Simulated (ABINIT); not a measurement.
TaCo in ABINIT: the effect of starting spin order

TaCo:

```xyz
2
Lattice="3.0684 0.0000 0.0000 0.0000 3.0684 0.0000 0.0000 0.0000 3.0684" Properties=species:S:1:pos:R:3 pbc="T T T"
Ta    0.0000    0.0000    0.0000
Co    1.5342    1.5342    1.5342
```

The cell comes from a database or a generator and needn't be the stable form of this composition.

Alike in all runs:

- Program: ABINIT 10.8.3 (patched build)
- Task: single point
- Functional: PBE
- Potentials or basis: JTH PAW PBE v2.0
- Cutoff: 707 eV
- Occupations: fermi-dirac, width 0.05 eV

| starting spin order | k mesh | final net moment (μB) | final largest site moment (μB) |
| --- | --- | --- | --- |
| non-magnetic | 6 × 6 × 6 | 0.00 | 0.00 |
| ferromagnetic start | 6 × 6 × 6 | 0.00 | 0.00 |
| ferromagnetic start, larger moments | 6 × 6 × 6 | ? | ? |
| antiferromagnetic start | 6 × 6 × 3 | 0.00 | 1.35 |
| ferrimagnetic start | 6 × 6 × 3 | 0.00 | 0.00 |
| random start | 6 × 6 × 6 | 0.00 | 0.00 |

Problem. What does the run with starting spin order ferromagnetic start, larger moments give?

Solution. Final net moment 1.82 μB; final largest site moment 1.47 μB.

Caveats: the starting moments collapsed, and a magnetic state may lie lower (some runs); small starting moments can end in a higher magnetic state in this program (some runs); the moment fell far below its start of 5 μB, so a state of higher moment may lie lower in energy (some runs).

Run times: 6 timed runs behind this (PBE single point; inputs of 2 to 4 atoms) needed 28 s to 15 min of wall time each (median 87 s), on one thread of Arm Neoverse V1. Launch command: `abinit run.abi > log 2>&1`. The hosts were shared with other jobs.
